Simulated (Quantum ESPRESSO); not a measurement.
## TlCl in Quantum ESPRESSO: convergence with smearing width

The system is TlCl.

```xyz
2
Lattice="3.8340 0.0000 0.0000 0.0000 3.8340 0.0000 0.0000 0.0000 3.8340" Properties=species:S:1:pos:R:3 pbc="T T T"
Tl   -0.0124    0.0041    0.0123
Cl    1.9029    1.9183    1.9157
```

The cell isn't the ideal one: atoms moved at random, drawn with an rms of 0.02 Å.

| Quantity | Value |
| --- | --- |
| Program | Quantum ESPRESSO 7.5 |
| Task | single point |
| Functional | PBE |
| Potentials or basis | GBRV 1.5 PBE |
| Cutoff | 612 eV |
| Density cutoff | 4898 eV |
| k mesh | 7 × 7 × 7 |
| Occupations | fermi-dirac, width 0.5 eV |
| Spin | no spin polarisation |

These are the settings of the first run; the series varies smearing width, with any setting tied to it.

Hardware: 1 thread of Arm Neoverse V1, on a shared host.

Question: The values tried are 0.5 eV, 0.3 eV, 0.2 eV, 0.136 eV, 0.1 eV, 0.05 eV, 0.025 eV, 0.01 eV, loosest first. From which on does the energy stay within 1 meV/atom of the tightest run that finished?

Answer: From 0.2 eV on.

```
smearing width  energy less the tightest run, at zero smearing (meV/atom)  pressure (GPa)  gap on the mesh (eV)  SCF cycles  CPU time (s)  peak memory (GiB)
        0.5 eV                                                      27.00            1.18                 2.563           9            65               0.26
        0.3 eV                                                       2.20            1.13                 2.545           9            64               0.26
        0.2 eV                                                       0.14            1.13                 2.543           9            64               0.26
      0.136 eV                                                       0.00            1.13                 2.543           9            64               0.26
        0.1 eV                                                       0.00            1.13                 2.543           9            64               0.26
       0.05 eV                                                       0.00            1.13                 2.543           9            63               0.26
      0.025 eV                                                       0.00            1.13                 2.543           9            64               0.26
       0.01 eV                                                       0.00            1.13                 2.543           9            67               0.26
```

Against the tightest run, the pressure stays within 0.1 GPa from 0.5 eV on; the gap on the mesh stays within 0.01 eV from 0.3 eV on. The tightest run that finished is the yardstick and may itself not be fully converged.

Caveat, for the tightest run too: spin-orbit coupling is left out, which as a rule narrows the gap of such compounds by several tenths of an eV; an odd mesh through Γ misses points on the zone boundary, where band edges often lie.
